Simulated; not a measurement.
The system is GdTlS2.

```
Tl Gd S
1.0
     2.03365    1.17413    7.48694
    -2.03365    1.17413    7.48694
     0.00000   -2.34826    7.48694
Tl Gd S
1 1 2
Direct
  0.50000 0.50000 0.50000
  0.00000 0.00000 0.00000
  0.73335 0.73335 0.73335
  0.26665 0.26665 0.26665
```

The cell comes from a database or a generator and needn't be the stable form of this composition.

Alike in all runs: program unnamed; functional PBE; potentials or basis built-in PAW; cutoff 420 eV (not typed: the program's choice for these potentials); k mesh 8 × 8 × 8; occupations fermi-dirac, width 0.05 eV.

The same cell was started in several ways:

```tsv
start	free energy over the lowest (meV/atom)	net moment (μB)	site or absolute moments (μB)	gap
collinear spin, ferromagnetic start of up to 7 μB	0.0	7.00	Tl -0.00; Gd +6.89; S -0.00	0.83 eV
no spin polarisation	1933.9	-	-	none (metal or under the smearing width)
collinear spin, random start of up to 4.71 μB	0.0	7.00	Tl -0.00; Gd +6.89; S -0.00	0.83 eV
```

Allowing spin polarisation gains 1934 meV/atom. A still lower state may exist.

Caveats: without U or exact exchange the f levels are misplaced, which can close gaps and shift moments and volumes; spin-orbit coupling is left out, which as a rule narrows the gap of such compounds by several tenths of an eV (some runs); a cell with one magnetic atom can't hold antiferromagnetic order, which such compounds often take (some runs).

Cost: 3 timed runs behind this (PBE single point; inputs of 4 atoms) took 9.7 to 14 s of wall time each, on 2 threads of Intel Xeon Platinum 8259CL (Skylake/Cascade Lake). Launch command: `dft run input.yaml --threads 2 --pin off --max-ram 5632MiB --backend cpu --events-out ev --progress --plain --runs-dir out`. The hosts were shared, and the program was a development build.
